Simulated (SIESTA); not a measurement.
The system is Ta2O5.

```
Ta O
1.0
     3.84141    0.00000    0.00000
     0.00000    3.86272    0.00000
    -1.81894    0.00000    6.52896
Ta O
2 5
Cartesian
  0.9667 0.0000 1.3625
  1.0558 0.0000 5.1665
  1.0112 0.0000 3.2645
  2.8771 0.0000 0.8447
  -0.8547 0.0000 5.6843
  0.9311 1.9314 1.3167
  1.0914 1.9314 5.2123
```

The cell comes from a database or a generator and needn't be the stable form of this composition.

Base run:

```yaml
Program: SIESTA 5.4.2
Functional: PBE
Potentials_or_basis: PseudoDojo 0.4 standard (PBE files)
Basis: DZP (energy shift 0.003 Ry; two zetas on semicore shells)
Grid_cutoff: 800 Ry
Energy_shift: 0.003 Ry
k_mesh: 7 × 7 × 4
Occupations: fermi-dirac, width 0.05 eV
Spin: no spin polarisation
```

Its results: band gap on the k mesh 2.03 eV, indirect (least direct gap 2.57 eV); pressure 8.0 GPa; largest force 0.160 eV/Å.

Task: The run is repeated on the same cell with these changes: functional from PBE to LDA; potentials or basis from PseudoDojo 0.4 standard (PBE files) to PseudoDojo 0.4 standard (LDA files). What comes out?

Result: Band gap on the k mesh 1.90 eV, indirect (least direct gap 2.46 eV); pressure -2.9 GPa; largest force 0.090 eV/Å.

Caveats: short orbitals over semicore shells can move pressures by several GPa; spin-orbit coupling is left out, which moves the levels of the heavy elements; an odd mesh through Γ misses points on the zone boundary, where band edges often lie; the basis of atomic orbitals isn't converged, which shifts pressures, moduli and gaps.

Wall-clock times with 7 atoms in the input: LDA single point, 70 s on one thread of Intel Xeon 6975P-C (Granite Rapids); PBE single point, 1.7 min on one thread of Intel Xeon Platinum 8488C (Sapphire Rapids). Launch command: `siesta < Ta2O5.fdf > Ta2O5.out 2>&1`. The times give a sense of scale, and aren't a controlled comparison. The hosts were shared with other jobs, which can slow a run.
